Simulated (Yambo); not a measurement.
**LiBr in Yambo: convergence with bands in self energy**

The system is LiBr.

```
CELL_PARAMETERS angstrom
0.00000 2.75065 2.75065
2.75065 0.00000 2.75065
2.75065 2.75065 0.00000
ATOMIC_POSITIONS crystal
Br 0.50000 0.50000 0.50000
Li 0.00000 0.00000 0.00000
```

- Program: Yambo 5.3.0
- Task: G0W0 quasiparticle levels
- Functional: PBEsol
- Potentials or basis: PseudoDojo 0.4.1 SR PBEsol standard
- Cutoff: 1007 eV
- Density cutoff: 4027 eV
- k mesh: 6 × 6 × 6
- Occupations: fixed
- Spin: no spin polarisation
- k mesh of the self-consistent run: 8 × 8 × 8
- Random integration of the Coulomb term: yes
- Direction of the field or of q to 0: x + y + z
- Broadening: 0.1 eV
- States corrected: Γ and the k points of the band edges
- Frequency dependence of W: plasmon pole
- Terminator of the band sum in the self-energy: none
- Quasiparticle equation: linearised (Newton)
- Imaginary frequency of the plasmon-pole fit: 27.2114 eV
- Bands in the response: 155
- Bands in the self-energy: 25
- Cutoff of the response matrix: 5 Ry
- Cutoff of exchange and Vxc: 74 Ry
- Bands corrected (first, last): [5, 6]

These are the settings of the first run; the series varies bands in self energy, with any setting tied to it.

| bands in self energy | quasiparticle gap at the points computed (eV) |
| --- | --- |
| 25 | 6.703 |
| 45 | 6.786 |
| 85 | 6.816 |
| 155 | 6.822 |

Against the tightest run, the quasiparticle gap at the points computed stays within 0.05 eV from 45 on. The tightest run that finished is the yardstick and may itself not be fully converged.

Caveat, for the tightest run too: this version prints the column dSc/dw multiplied by 27.2.

Time and hardware: 4 timed runs behind this (inputs of 2 atoms) needed 7.7 to 26 s of wall time each, on one thread of Arm Neoverse V1. The hosts were shared with other jobs, which can slow a run. The ground-state runs before Yambo's aren't counted.
